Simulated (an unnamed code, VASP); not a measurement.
Two plane-wave programs on GaN

The input INCAR:

```
SYSTEM = GaN
PREC     = Accurate       ! precision mode
ENCUT    = 520            ! plane-wave cutoff, eV
EDIFF    = 1E-6           ! SCF threshold, eV
ISMEAR   = -1             ! smearing method
SIGMA    = 0.05           ! smearing width, eV
LREAL    = .FALSE.        ! projectors in reciprocal space
LASPH    = .TRUE.         ! aspherical terms in the spheres
NELM     = 100            ! most SCF steps
ALGO     = Normal         ! electronic algorithm
ISIF     = 2              ! what is computed and relaxed
LWAVE    = .FALSE.        ! write WAVECAR
LCHARG   = .FALSE.        ! write CHGCAR
GGA      = PS             ! functional
IVDW     = 12             ! dispersion correction
NBANDS   = 26             ! bands
```

KPOINTS

```
Automatic mesh
0
G
  10 10 5
  0 0 0
```

The input POSCAR:

```
GaN
1.0
    3.1150838257      0.0000000000      0.0000000000
   -1.5575419129      2.6977417280      0.0000000000
    0.0000000000      0.0000000000      5.0605418376
Ga N
2 2
Direct
    0.6666666667      0.3333333333      0.5000000000
    0.3333333333      0.6666666667      0.0000000000
    0.6666666667      0.3333333333      0.8750000000
    0.3333333333      0.6666666667      0.3750000000
```

File input.yaml:

```yaml
crystal:
  lattice:
    - [3.1150838257, 0.0, 0.0]
    - [-1.5575419129, 2.697741728, 0.0]
    - [0.0, 0.0, 5.0605418376]
  atoms:
    - { symbol: Ga, position: [0.6666666667, 0.3333333333, 0.5] }
    - { symbol: Ga, position: [0.3333333333, 0.6666666667, 0.0] }
    - { symbol: "N", position: [0.6666666667, 0.3333333333, 0.875] }
    - { symbol: "N", position: [0.3333333333, 0.6666666667, 0.375] }
hamiltonian:
  xc: pbesol
  pseudopotentials: { kind: paw }
  dispersion: d3bj
kpoints:
  mp_grid: { grid: [10, 10, 5] }
scf:
  occupations: { method: fermi_dirac, width: 0.05 }
output:
  forces: true
  stress: true
  eigenvalues: true
  write_density: true
  write_potential: true
  elf: true
  volumetric_format: npy
```

Alike in both runs: task single point; functional PBEsol; dispersion D3(BJ); k mesh 10 × 10 × 5; occupations fermi-dirac, width 0.05 eV; no spin polarisation.

|  | VASP | unnamed code |
| --- | --- | --- |
| version | VASP 6.6.1 | unnamed code |
| potentials or method | VASP PAW PBE potentials, release 64 (Ga_d, N) | unnamed-code PAW |
| plane-wave cutoff (eV) | 520 | 420 |
| valence electrons in the cell | 36 | 36 |

```csv
,VASP,unnamed code,unnamed code less VASP
gap on the k mesh at the Fermi level (eV),2.34,2.32,-0.023
least direct gap on the mesh (eV),2.34,2.32,-0.023
pressure (GPa),10.8,11.1,+0.24
largest component of the traceless stress (GPa),1.82,1.80,-0.020
rms of the force components (eV/Å),0.086,0.087,+0.0015
dispersion energy (meV/atom),-237.7,-237.8,-0.06
```

Atom by atom the forces differ by 0.002 eV/Å (rms over components).

Caveats: the PAW data sets were made with another functional, which shifts forces and pressure a little (VASP); odd divisions of the mesh miss points on the zone boundary, where band edges often lie, so the gap on the mesh can be too wide (unnamed code); the pressure holds a Pulay correction of +0.6 GPa for the finite cutoff (unnamed code); the PAW data sets come from PBE, with cores solved anew for the run's functional, which leaves a small shift of forces and pressure (unnamed code). A hybrid or GW would open this gap; PBEsol tends to underestimate it.

Time and hardware:

- unnamed code: 2.6 s of wall time on 2 threads of an Arm Neoverse V1, started by `dft run input.yaml --threads 2 --pin off --max-ram 5120MiB --backend cpu --events-out ev --progress --plain --runs-dir out`.

Each time is that of a single run on a shared host, so it is rough. A time includes anything else that the run computed. The unnamed code was a development build.
